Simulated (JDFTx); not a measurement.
**Sr: equation of state with PBEsol**

Sr:

```
CELL_PARAMETERS angstrom
0.00000 3.04235 3.04235
3.04235 0.00000 3.04235
3.04235 3.04235 0.00000
ATOMIC_POSITIONS crystal
Sr 0.00000 0.00000 0.00000
```

- Program: JDFTx 1.7.0 (patched build)
- Task: equation of state
- Functional: PBEsol
- Potentials or basis: PseudoDojo-SR-PBEsol-0.4.1-standard with smoothed tails
- Cutoff: 925 eV
- Density cutoff: 3701 eV
- k mesh: 8 × 8 × 8
- Occupations: fermi-dirac, width 0.05 eV
- Spin: no spin polarisation

```json
{
 "Equilibrium volume": "51.83 Å³/atom (rough: see the caveat)",
 "Bulk modulus": "12.5 GPa (rough)"
}
```

Energy against volume, from the lowest point:
| volume (Å³/atom) | energy (meV/atom) |
| --- | --- |
| 52.940 | 0.00 |
| 54.067 | 2.64 |
| 55.193 | 6.86 |
| 56.319 | 12.52 |
| 57.446 | 19.47 |
| 58.572 | 27.61 |
| 59.698 | 36.82 |

Caveat: the minimum lies near or beyond the end of the volumes run.
